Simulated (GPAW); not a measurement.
# In (P6_3/mmc) in GPAW: a series of runs

One crystal, In, is run at these levels: PBEsol; tasks: relaxation of cell and atoms.

Program: GPAW 26.7.0. These are calculated values, not measurements. Logs are shortened: lines on timing, memory, paths and dates and some standing lists are left out, and cuts for length are marked. The log counts tension as positive stress, the text compression.

## Step 1: The structure

Symmetry: P6_3/mmc, No. 194, hexagonal system. Conventional cell: a = 3.335 Å, b = 3.335 Å, c = 5.509 Å, α = 90.00°, β = 90.00°, γ = 120.00°. Around In (site symmetry -6m2) lie 12 In at 3.34 to 3.36 Å.

This isn't the form of In at room conditions, which is tetragonal.

## Step 2: Relaxation of cell and atoms, PBEsol

run.py

```python
from ase import Atoms
from ase.filters import FrechetCellFilter
from ase.io import write
from ase.optimize import BFGS
from gpaw import GPAW, PW, setup_paths

setup_paths.insert(0, '.')

atoms = Atoms(['In', 'In'],
              cell=[[3.335484782, 0.0, 0.0],
                    [-1.667742391, 2.8886145552, 0.0],
                    [0.0, 0.0, 5.50914292]],
              scaled_positions=[[0.6666666667, 0.3333333333, 0.75],
                                [0.3333333333, 0.6666666667, 0.25]],
              pbc=True)

calc = GPAW(mode=PW(600),
            xc='PBEsol',
            kpts={'size': (7, 7, 4), 'gamma': True},
            occupations={'name': 'fermi-dirac', 'width': 0.05},
            nbands=23,
            convergence={'density': 1e-05, 'forces': 0.0001},
            maxiter=150,
            txt='gpaw.txt')
atoms.calc = calc
opt = BFGS(FrechetCellFilter(atoms), trajectory='relax.traj', logfile='-')
done = opt.run(fmax=0.02, steps=60)
calc.write('gs.gpw')
write('result.traj', atoms)
print('Converged:', done)
print('Cell:', atoms.cell.cellpar().round(4))
print('Volume:', round(atoms.get_volume(), 4))
print(atoms.get_scaled_positions().round(5))
```

Potentials or basis: PAW data sets generated in the run's folder for this functional, pw.

Started as:

```
> gpaw-setup -f PBEsol In
> OMP_NUM_THREADS=1 python run.py
```

gpaw.txt:

```text
__  _  _
 | _ |_)|_||  |
 |__||  | ||/\| - 26.7.0

Input parameters:
  mode=PW(ecut=600.0),
  convergence={'density': 1e-05, 'forces': 0.0001},
  kpts=MonkhorstPack(size=(7, 7, 4), gamma=True),
  maxiter=150,
  nbands=23,
  occupations=Occupations(name='fermi-dirac', width=0.05),
  xc=XC(name='PBEsol')

Diagonalizing LCAO Hamiltonian
Converting LCAO to pw mode

           In

        In

Atoms  # Å, Bohr magnetons
|   | symbol |         x |        y |        z |    initial magnetic moments |
|---|--------|-----------|----------|----------|-----------------------------|
| 0 |     In |  1.667742 | 0.962872 | 4.131857 | ( 0.0000,  0.0000,  0.0000) |
| 1 |     In | -0.000000 | 1.925743 | 1.377286 | ( 0.0000,  0.0000,  0.0000) |

Unit cell  # Å
| periodic |         x |        y |        z |  lengths |     angles |
|----------|-----------|----------|----------|----------|------------|
|      yes |  3.335485 | 0.000000 | 0.000000 | 3.335485 |  90.000000 |
|      yes | -1.667742 | 2.888615 | 0.000000 | 3.335485 |  90.000000 |
|      yes |  0.000000 | 0.000000 | 5.509143 | 5.509143 | 120.000000 |

Number of symmetries: 12
Symmetry operations  # r_c * U_cc + t_c -> r_c
|    | kind |            matrix            |
|----|------|------------------------------|
|  0 |  σ   |  1, 1, 0,  0,-1, 0,  0, 0, 1 |
|  1 |  S6  |  1, 1, 0, -1, 0, 0,  0, 0,-1 |
|  2 |  E   |  1, 0, 0,  0, 1, 0,  0, 0, 1 |
|  3 |  C2  |  1, 0, 0, -1,-1, 0,  0, 0,-1 |
|  4 |  C2  |  0, 1, 0,  1, 0, 0,  0, 0,-1 |
|  5 |  C3  |  0, 1, 0, -1,-1, 0,  0, 0, 1 |
|  6 |  S6  |  0,-1, 0,  1, 1, 0,  0, 0,-1 |
|  7 |  σ   |  0,-1, 0, -1, 0, 0,  0, 0, 1 |
|  8 |  σ   | -1, 0, 0,  1, 1, 0,  0, 0, 1 |
[... 113 lines left out ...]
SCF iterations
|iter     | |      energy | eigst |  dens |force |
|---------|-|-------------|-------|-------|------|
|iter:   1| |   -6.446549 | -0.40 |       |      |
|iter:   2| |   -6.438567 | -2.34 | -1.56 |      |
|iter:   3| |   -6.376939 | -2.55 | -1.60 |      |
|iter:   4| |   -6.374731 | -3.54 | -2.06 |      |
|iter:   5| |   -6.374880c| -4.48 | -2.69 |      |
|iter:   6| |   -6.374894c| -6.12 | -3.59 |      |
|iter:   7| |   -6.374895c| -7.06 | -4.18 |      |
|iter:   8| |   -6.374895c| -7.91c| -4.93 |      |
|iter:   9| |   -6.374896c| -8.54c| -5.54c|      |
|iter:  10| |   -6.374896c| -8.86c| -5.93c|-4.50c|

Converged in 10 steps
Energy contributions relative to reference atoms: (reference = -319805.218446)

Energy contributions:
  Kinetic:          19.915588
  Coulomb:         -18.375279
  Zero:              0.314501
  External:          0.000000
  Xc:               -8.226495
  Entropy:          -0.006420
  Spinorbit:         0.000000
  ----------------------------
  Free energy:      -6.378105
  Extrapolated:     -6.374896
[... 28 lines left out ...]
No gap
No difference between direct/indirect transitions

Stress tensor  # eV/Ang^3
|         x |         y |        z |
|-----------|-----------|----------|
|  0.010619 | -0.000000 | 0.000000 |
| -0.000000 |  0.010619 | 0.000000 |
|  0.000000 |  0.000000 | 0.017288 |

Forces  # eV/Ang
|        x |        y |        z |
|----------|----------|----------|
| -0.00000 |  0.00000 |  0.00000 |  # In   0
|  0.00000 | -0.00000 | -0.00000 |  # In   1
[... 7 lines left out ...]
Atoms  # Å, Bohr magnetons
|   | symbol |         x |        y |        z |    initial magnetic moments |
|---|--------|-----------|----------|----------|-----------------------------|
| 0 |     In |  1.664389 | 0.960935 | 4.118338 | ( 0.0000,  0.0000,  0.0000) |
| 1 |     In | -0.000000 | 1.921870 | 1.372779 | ( 0.0000,  0.0000,  0.0000) |

Unit cell  # Å
| periodic |         x |         y |         z |  lengths |     angles |
|----------|-----------|-----------|-----------|----------|------------|
|      yes |  3.328777 |  0.000000 | -0.000000 | 3.328777 |  90.000000 |
|      yes | -1.664389 |  2.882806 | -0.000000 | 3.328777 |  90.000000 |
|      yes | -0.000000 | -0.000000 |  5.491117 | 5.491117 | 120.000000 |

Number of symmetries: 12
Symmetry operations  # r_c * U_cc + t_c -> r_c
|    | kind |            matrix            |
|----|------|------------------------------|
|  0 |  σ   |  1, 1, 0,  0,-1, 0,  0, 0, 1 |
|  1 |  S6  |  1, 1, 0, -1, 0, 0,  0, 0,-1 |
|  2 |  E   |  1, 0, 0,  0, 1, 0,  0, 0, 1 |
|  3 |  C2  |  1, 0, 0, -1,-1, 0,  0, 0,-1 |
|  4 |  C2  |  0, 1, 0,  1, 0, 0,  0, 0,-1 |
|  5 |  C3  |  0, 1, 0, -1,-1, 0,  0, 0, 1 |
|  6 |  S6  |  0,-1, 0,  1, 1, 0,  0, 0,-1 |
|  7 |  σ   |  0,-1, 0, -1, 0, 0,  0, 0, 1 |
|  8 |  σ   | -1, 0, 0,  1, 1, 0,  0, 0, 1 |
[... 113 lines left out ...]
SCF iterations
|iter     | |      energy | eigst |  dens |force |
|---------|-|-------------|-------|-------|------|
|iter:   1| |   -6.383169 | -2.31 |       |      |
|iter:   2| |   -6.382528 | -4.68 | -2.41 |      |
|iter:   3| |   -6.379713c| -4.15 | -2.45 |      |
|iter:   4| |   -6.379748c| -5.09 | -3.14 |      |
|iter:   5| |   -6.379785c| -5.27 | -3.46 |      |
|iter:   6| |   -6.379784c| -7.67c| -4.50 |      |
|iter:   7| |   -6.379784c| -7.70c| -4.99 |      |
|iter:   8| |   -6.379784c| -9.07c| -5.68c|      |
|iter:   9| |   -6.379784c| -9.56c| -5.94c|-3.97 |
|iter:  10| |   -6.379784c|-10.34c| -6.54c|-4.57c|

Converged in 10 steps
Energy contributions relative to reference atoms: (reference = -319805.218446)

Energy contributions:
  Kinetic:          20.202506
  Coulomb:         -18.571360
  Zero:              0.314750
  External:          0.000000
  Xc:               -8.322554
  Entropy:          -0.006252
  Spinorbit:         0.000000
  ----------------------------
  Free energy:      -6.382910
  Extrapolated:     -6.379784
[... 31 lines left out ...]
Stress tensor  # eV/Ang^3
|        x |        y |        z |
|----------|----------|----------|
| 0.009277 | 0.000000 | 0.000000 |
| 0.000000 | 0.009277 | 0.000000 |
| 0.000000 | 0.000000 | 0.015322 |

Forces  # eV/Ang
|        x |       y |        z |
|----------|---------|----------|
|  0.00000 | 0.00000 | -0.00000 |  # In   0
| -0.00000 | 0.00000 |  0.00000 |  # In   1

Interpolating wave functions to new cell

           In

        In

Atoms  # Å, Bohr magnetons
|   | symbol |         x |        y |        z |    initial magnetic moments |
|---|--------|-----------|----------|----------|-----------------------------|
| 0 |     In |  1.641400 | 0.947663 | 4.024811 | ( 0.0000,  0.0000,  0.0000) |
| 1 |     In | -0.000000 | 1.895326 | 1.341604 | ( 0.0000,  0.0000,  0.0000) |

Unit cell  # Å
| periodic |         x |         y |         z |  lengths |     angles |
|----------|-----------|-----------|-----------|----------|------------|
|      yes |  3.282801 | -0.000000 | -0.000000 | 3.282801 |  90.000000 |
|      yes | -1.641400 |  2.842989 |  0.000000 | 3.282801 |  90.000000 |
|      yes |  0.000000 | -0.000000 |  5.366415 | 5.366415 | 120.000000 |

Number of symmetries: 12
Symmetry operations  # r_c * U_cc + t_c -> r_c
|    | kind |            matrix            |
|----|------|------------------------------|
|  0 |  σ   |  1, 1, 0,  0,-1, 0,  0, 0, 1 |
|  1 |  S6  |  1, 1, 0, -1, 0, 0,  0, 0,-1 |
|  2 |  E   |  1, 0, 0,  0, 1, 0,  0, 0, 1 |
|  3 |  C2  |  1, 0, 0, -1,-1, 0,  0, 0,-1 |
|  4 |  C2  |  0, 1, 0,  1, 0, 0,  0, 0,-1 |
|  5 |  C3  |  0, 1, 0, -1,-1, 0,  0, 0, 1 |
|  6 |  S6  |  0,-1, 0,  1, 1, 0,  0, 0,-1 |
|  7 |  σ   |  0,-1, 0, -1, 0, 0,  0, 0, 1 |
|  8 |  σ   | -1, 0, 0,  1, 1, 0,  0, 0, 1 |
[... 113 lines left out ...]
SCF iterations
|iter     | |      energy | eigst |  dens |force |
|---------|-|-------------|-------|-------|------|
|iter:   1| |   -6.558307 | -0.66 |       |      |
|iter:   2| |   -6.526483 | -3.02 | -1.56 |      |
|iter:   3| |   -6.389616 | -2.44 | -1.60 |      |
|iter:   4| |   -6.391215 | -3.39 | -2.30 |      |
|iter:   5| |   -6.392931c| -3.58 | -2.62 |      |
|iter:   6| |   -6.392904c| -6.04 | -3.61 |      |
|iter:   7| |   -6.392901c| -7.42c| -4.13 |      |
|iter:   8| |   -6.392901c| -7.87c| -4.75 |      |
|iter:   9| |   -6.392901c| -8.27c| -5.06c|      |
|iter:  10| |   -6.392901c| -8.84c| -5.68c|-6.51c|

Converged in 10 steps
Energy contributions relative to reference atoms: (reference = -319805.218446)

Energy contributions:
  Kinetic:          22.522793
  Coulomb:         -20.203534
  Zero:              0.317502
  External:          0.000000
  Xc:               -9.026683
  Entropy:          -0.005959
  Spinorbit:         0.000000
  ----------------------------
  Free energy:      -6.395881
  Extrapolated:     -6.392901
[... 28 lines left out ...]
No gap
No difference between direct/indirect transitions

Stress tensor  # eV/Ang^3
|         x |         y |         z |
|-----------|-----------|-----------|
| -0.001827 |  0.000000 |  0.000000 |
|  0.000000 | -0.001827 |  0.000000 |
|  0.000000 |  0.000000 | -0.002633 |

Forces  # eV/Ang
|        x |       y |        z |
|----------|---------|----------|
|  0.00000 | 0.00000 |  0.00000 |  # In   0
| -0.00000 | 0.00000 | -0.00000 |  # In   1

Interpolating wave functions to new cell

           In

        In

Atoms  # Å, Bohr magnetons
|   | symbol |         x |        y |        z |    initial magnetic moments |
|---|--------|-----------|----------|----------|-----------------------------|
| 0 |     In |  1.644811 | 0.949632 | 4.038396 | ( 0.0000,  0.0000,  0.0000) |
| 1 |     In | -0.000000 | 1.899264 | 1.346132 | ( 0.0000,  0.0000,  0.0000) |

Unit cell  # Å
| periodic |         x |         y |        z |  lengths |     angles |
|----------|-----------|-----------|----------|----------|------------|
|      yes |  3.289622 | -0.000000 | 0.000000 | 3.289622 |  90.000000 |
|      yes | -1.644811 |  2.848896 | 0.000000 | 3.289622 |  90.000000 |
|      yes | -0.000000 | -0.000000 | 5.384529 | 5.384529 | 120.000000 |

Number of symmetries: 12
Symmetry operations  # r_c * U_cc + t_c -> r_c
|    | kind |            matrix            |
|----|------|------------------------------|
|  0 |  σ   |  1, 1, 0,  0,-1, 0,  0, 0, 1 |
|  1 |  S6  |  1, 1, 0, -1, 0, 0,  0, 0,-1 |
|  2 |  E   |  1, 0, 0,  0, 1, 0,  0, 0, 1 |
|  3 |  C2  |  1, 0, 0, -1,-1, 0,  0, 0,-1 |
|  4 |  C2  |  0, 1, 0,  1, 0, 0,  0, 0,-1 |
|  5 |  C3  |  0, 1, 0, -1,-1, 0,  0, 0, 1 |
|  6 |  S6  |  0,-1, 0,  1, 1, 0,  0, 0,-1 |
|  7 |  σ   |  0,-1, 0, -1, 0, 0,  0, 0, 1 |
|  8 |  σ   | -1, 0, 0,  1, 1, 0,  0, 0, 1 |
[... 113 lines left out ...]
SCF iterations
|iter     | |      energy | eigst |  dens |force |
|---------|-|-------------|-------|-------|------|
|iter:   1| |   -6.396992 | -2.17 |       |      |
|iter:   2| |   -6.396331 | -4.64 | -2.40 |      |
|iter:   3| |   -6.393393c| -4.16 | -2.44 |      |
|iter:   4| |   -6.393422c| -5.09 | -3.13 |      |
|iter:   5| |   -6.393455c| -5.24 | -3.45 |      |
|iter:   6| |   -6.393455c| -7.56c| -4.51 |      |
|iter:   7| |   -6.393456c| -7.70c| -4.99 |      |
|iter:   8| |   -6.393456c| -9.04c| -5.75c|      |
|iter:   9| |   -6.393456c| -9.63c| -6.12c|-3.90 |
|iter:  10| |   -6.393456c|-10.41c| -6.55c|-4.36c|

Converged in 10 steps
Energy contributions relative to reference atoms: (reference = -319805.218446)

Energy contributions:
  Kinetic:          22.148931
  Coulomb:         -19.937724
  Zero:              0.317028
  External:          0.000000
  Xc:               -8.918756
  Entropy:          -0.005870
  Spinorbit:         0.000000
  ----------------------------
  Free energy:      -6.396391
  Extrapolated:     -6.393456
[... 28 lines left out ...]
No gap
No difference between direct/indirect transitions

Stress tensor  # eV/Ang^3
|         x |         y |        z |
|-----------|-----------|----------|
|  0.000046 | -0.000000 | 0.000000 |
| -0.000000 |  0.000046 | 0.000000 |
|  0.000000 |  0.000000 | 0.000438 |

Forces  # eV/Ang
|        x |        y |        z |
|----------|----------|----------|
|  0.00000 |  0.00000 | -0.00000 |  # In   0
| -0.00000 | -0.00000 |  0.00000 |  # In   1

# Writing to gs.gpw (mode='')
```

Wall time 61 s (1 thread of Arm Neoverse V1, shared host); peak memory 0.22 GiB.

What came out:

```
Free energy                            : -6.3964 eV
Relaxed volume                         : 25.23 Å³/atom
Relaxed cell                           : a = 3.290 Å, b = 3.290 Å, c = 5.385 Å, α = 90.00°, β = 90.00°, γ = 120.00°
Space group after relaxing (to 0.05 Å) : P6_3/mmc (No. 194)
Energy gained by relaxing              : 9.3 meV/atom
Ionic steps                            : 4
Pressure after relaxing                : 0.0 GPa
Band gap on the k mesh                 : none (metal or under the smearing width)
```

Step by step:
```
step  energy change (eV)  largest force (eV/Å)  pressure (GPa)  volume (Å³)
   1              0.0000                0.0000           -2.06        53.08
   2             -0.0049                0.0000           -1.81        52.69
   3             -0.0180                0.0000            0.34        50.08
   4             -0.0186                0.0000           -0.03        50.46
```

Final structure:
```yaml
crystal:
  lattice:
    - [3.28962, 0.00000, 0.00000]
    - [-1.64481, 2.84890, 0.00000]
    - [0.00000, 0.00000, 5.38453]
  atoms:
    - { symbol: In, position: [0.66667, 0.33333, 0.75000] }
    - { symbol: In, position: [0.33333, 0.66667, 0.25000] }
```

Caveat: the real-space grid changes only in steps as the cell moves.

## Step 3: Relaxation of cell and atoms, PBEsol, target pressure 2 GPa, at which the enthalpy is minimised

Changes to run.py since step 2:

```diff
@@ -4,2 +4,3 @@
 from ase.optimize import BFGS
+from ase.units import GPa
 from gpaw import GPAW, PW, setup_paths
@@ -25,3 +26,3 @@
 atoms.calc = calc
-opt = BFGS(FrechetCellFilter(atoms), trajectory='relax.traj', logfile='-')
+opt = BFGS(FrechetCellFilter(atoms, scalar_pressure=2 * GPa), trajectory='relax.traj', logfile='-')
 done = opt.run(fmax=0.02, steps=60)
```

Potentials or basis: PAW data sets generated in the run's folder for this functional, pw.

Started as:

```
> gpaw-setup -f PBEsol In
> OMP_NUM_THREADS=1 python run.py
```

Wall time 77 s (1 thread of Arm Neoverse V1, shared host); peak memory 0.24 GiB.

Results (log left out):

```yaml
Free_energy: -6.3842 eV
Relaxed_volume: 24.27 Å³/atom
Relaxed_cell: a = 3.247 Å, b = 3.247 Å, c = 5.316 Å, α = 90.00°, β = 90.00°, γ = 120.00°
Space_group_after_relaxing_to_0.05_Å: P6_3/mmc (No. 194)
Energy_change_on_relaxing_the_enthalpy_is_what_falls: -3.1 meV/atom
Ionic_steps: 5
Pressure_after_relaxing: 2.0 GPa
Band_gap_on_the_k_mesh: none (metal or under the smearing width)
```

Stress tensor (GPa, compression positive):
```
2.05 0.00 0.00
0.00 2.05 0.00
0.00 0.00 1.92
```

The path:
| step | energy change (eV) | largest force (eV/Å) | pressure (GPa) | volume (Å³) |
| --- | --- | --- | --- | --- |
| 1 | 0.0000 | 0.0000 | -2.06 | 53.08 |
| 2 | -0.0087 | 0.0000 | -1.55 | 52.32 |
| 3 | 0.0063 | 0.0000 | 2.97 | 47.77 |
| 4 | -0.0073 | 0.0000 | 1.90 | 48.64 |
| 5 | -0.0061 | 0.0000 | 2.00 | 48.54 |

Final structure:
```cif
data_structure
_symmetry_space_group_name_H-M 'P 1'
_symmetry_Int_Tables_number 1
_cell_length_a 3.2471
_cell_length_b 3.2471
_cell_length_c 5.3164
_cell_angle_alpha 90.000
_cell_angle_beta 90.000
_cell_angle_gamma 120.000
_cell_volume 48.54
loop_
_atom_site_label
_atom_site_type_symbol
_atom_site_fract_x
_atom_site_fract_y
_atom_site_fract_z
_atom_site_occupancy
In1 In 0.66667 0.33333 0.75000 1
In2 In 0.33333 0.66667 0.25000 1
```

Levels at points of the mesh, in eV from the Fermi level:
```csv
k point,band 11,band 12,band 13,band 14,band 15,band 16
"(0.00, 0.00, 0.00)",-10.21,-4.50,-3.87,8.75,8.75,10.70
"(0.00, 0.00, 0.50)",-8.74,-8.74,3.15,3.15,9.85,9.85
```

Caveat: the real-space grid changes only in steps as the cell moves.

(Continued in part 2 of 2.)
